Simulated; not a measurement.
FeO2:

```xyz
3
Lattice="1.4959 0.8636 4.9211 -1.4959 0.8636 4.9211 0.0000 -1.7273 4.9211" Properties=species:S:1:pos:R:3 pbc="T T T"
Fe    0.0000    0.0000    7.3817
O     0.0000    0.0000    3.4264
O     0.0000    0.0000   11.3371
```

The cell comes from a database or a generator and needn't be the stable form of this composition.

Base run:

* Program: an electronic-structure code
* Functional: LDA
* Potentials or basis: built-in PAW
* Cutoff: 420 eV (not typed: the program's choice for these potentials)
* k mesh: 10 × 10 × 10
* Occupations: fermi-dirac, width 0.05 eV
* Spin: collinear spin, ferromagnetic start
* Starting moments: [3.0, 0.0, 0.0] μB
* Hubbard terms: Fe d U = 4 eV

Its results: band gap on the k mesh none (metal or under the smearing width); pressure -11.2 GPa; net moment 4.00 μB per cell; site moments Fe +3.50; O +0.06 μB; largest force 0.786 eV/Å.

Q: The run is repeated on the same cell with these changes: hubbard terms from Fe d U = 4 eV to none; hubbard projectors from ortho-atomic (the default) to none. What comes out?

A: Band gap on the k mesh none (metal or under the smearing width); pressure -29.5 GPa; net moment 2.00 μB per cell; site moments Fe +1.75; O +0.03 μB; largest force 2.017 eV/Å.

Caveats: a cell with one magnetic atom can't hold antiferromagnetic order, which such compounds often take; the PAW data sets come from PBE, with cores solved anew for the run's functional, which leaves a small shift of forces and pressure; the density of states is complete only up to the lowest level of the last band computed; the magnetic or orbital state may not be the lowest (some runs); the pressure on the cell as given is tens of GPa (some runs); semilocal functionals often make such compounds metallic where correlation or magnetic order opens a gap, which also shifts bond lengths (some runs); forces of over 1 eV/Å show positions far from the minimum, so gaps and moduli don't describe the material at rest (some runs).

Run times: of two timed runs behind this (inputs of 3 atoms), the shorter took 19 s of wall time and the longer 2.9 min, on 2 threads of Arm Neoverse V1. Launch command: `dft run input.yaml --threads 2 --pin off --max-ram 5632MiB --backend cpu --events-out ev --progress --plain --runs-dir out`. The hosts were shared, so the times are rough. The program was a development build.
